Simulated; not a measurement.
A plane-wave DFT run (scalar-relativistic PAW potentials unless the input names others): input and command.

```yaml
crystal:
  lattice:
    - [4.6255804191, 0.0, 0.0]
    - [0.0, 6.5415585626, 0.0]
    - [0.0, 0.0, 24.2511608383]
  atoms:
    - { symbol: Sn, position: [0.5, 0.0, 0.3092635462] }
    - { symbol: Sn, position: [0.0, 0.25, 0.3092635462] }
    - { symbol: Sn, position: [0.0, 0.5, 0.4046317731] }
    - { symbol: Sn, position: [0.5, 0.75, 0.4046317731] }
    - { symbol: Sn, position: [0.5, 0.0, 0.5] }
    - { symbol: Sn, position: [0.0, 0.25, 0.5] }
    - { symbol: Sn, position: [0.0, 0.5, 0.5953682269] }
    - { symbol: Sn, position: [0.5, 0.75, 0.5953682269] }
    - { symbol: Sn, position: [0.5, 0.0, 0.6907364538] }
    - { symbol: Sn, position: [0.0, 0.25, 0.6907364538] }
basis:
  ecutwfc: 420
kpoints:
  mp_grid: { grid: [8, 6, 1] }
hamiltonian:
  xc: pbesol
scf:
  occupations: { method: fermi_dirac, width: 0.3 }
  n_extra_bands: 0
  max_iter: 75
output:
  forces: true
  eigenvalues: true
  stress: true
efield:
  axis: 3
  dipole_correction: true
  ramp_width: 0.04
```

```bash
dft run input.yaml --threads 1 --pin off --max-ram 2560MiB --backend cpu --events-out ev --progress --plain --runs-dir out
```

Problem. What is wrong with this input?

Solution. The program refuses it, because of too few bands (scf.n_extra_bands: not typed → 0). Also changed, but not at fault: scf.occupations: {"method": "gaussian", "width": 0.1} → {"method": "fermi_dirac", "width": 0.3}. With the sound run's settings it is accepted.

Abridged log:
```
Error: inconsistent input (scf.n_extra_bands, scf.occupations.method): n_bands = 70 leaves no empty band above the 70 bands per channel that the deck's 140 electrons occupy, and the occupations search for the Fermi level (a smearing at a finite width, or tetrahedra): a level found among occupied bands alone can fill a metal as an insulator; raise scf.n_extra_bands until at least 71 bands are solved (omitted, it auto-derives to 99) (see scf.n_extra_bands in the input reference)
```